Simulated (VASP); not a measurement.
The system is MgTe.

```
Te Mg
1.0
     0.00000    2.97240    2.97240
     2.97240    0.00000    2.97240
     2.97240    2.97240    0.00000
Te Mg
1 1
Direct
  0.50000 0.50000 0.50000
  0.00000 0.00000 0.00000
```

The cell comes from a database or a generator and needn't be the stable form of this composition.

Program: VASP 6.6.1. Alike in all runs: potentials or basis VASP PAW PBE potentials, release 64 (Te, Mg); cell as given. Hardware: 1 thread of Intel(R) Xeon(R) Platinum 8375C CPU @ 2.90GHz (Ice Lake) (shared host).

**Question.** Order these runs on this cell by their wall time, lowest first.
A. task density of states; level PBEsol+D4; spin SOC, no magnetisation; k mesh 6 × 6 × 6; cutoff (eV) 500; smearing fermi-dirac 0.05 eV; mesh quality not flagged
B. task single point; level r2SCAN50+ULG; spin SOC, no magnetisation; k mesh 4 × 4 × 4; cutoff (eV) 520; smearing gaussian 0.05 eV; grid for exact exchange (PRECFOCK) Normal; exchange at q = 0 truncated; mesh quality coarse
C. task single point; level RPBE; spin off; k mesh 8 × 8 × 8; cutoff (eV) 500; smearing gaussian 0.05 eV; mesh quality not flagged

**Answer.** C (27 s), A (150 s), B (2000 s).

Caveats: some runs use coarse meshes; spin-orbit coupling is left out, which moves the levels of the heavy elements (some runs).
